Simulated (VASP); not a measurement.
A run of VASP 6.6.1:

Contents of INCAR:

```
  ALGO = Fast
  EDIFF = 1E-6
  ENCUT = 520
  GGA = PS
  ISIF = 2
  ISMEAR = 0
  LASPH = T
  LCHARG = T
  LELF = T
  LREAL = F
  LVHAR = T
  LWAVE = F
  NBANDS = 16
  NELM = 100
  PREC = Accurate
  SIGMA = 0.1
```

The input KPOINTS:

```
k-points
0
Gamma
  12 12 10
```

File POSCAR:

```
SrAlSi
1.0
    4.3425529200      0.0000000000      0.0000000000
   -2.1712764600      3.7607611459      0.0000000000
    0.0000000000      0.0000000000      4.9555249310
Sr Al Si
1 1 1
Direct
    0.0000000000      0.0000000000      0.0000000000
    0.6666666700      0.3333333300      0.5000000000
    0.3333333300      0.6666666700      0.5000000000
```

Potentials or basis: VASP PAW PBE potentials, release 64 (Sr_sv, Al, Si).

Launch:

```bash
$ cat potpaw_PBE.64/Sr_sv/POTCAR potpaw_PBE.64/Al/POTCAR potpaw_PBE.64/Si/POTCAR > POTCAR
$ mpirun -np 1 vasp_std > vasp.out
```

Hardware: 1 thread of Intel(R) Xeon(R) Platinum 8488C (Sapphire Rapids), on a shared host.

Q: Estimate the wall time of this run.

A: It took 96 s on 1 thread of Intel(R) Xeon(R) Platinum 8488C (Sapphire Rapids), on a shared host, peak memory 0.31 GiB. Counts: scf iterations 16, k points 114.
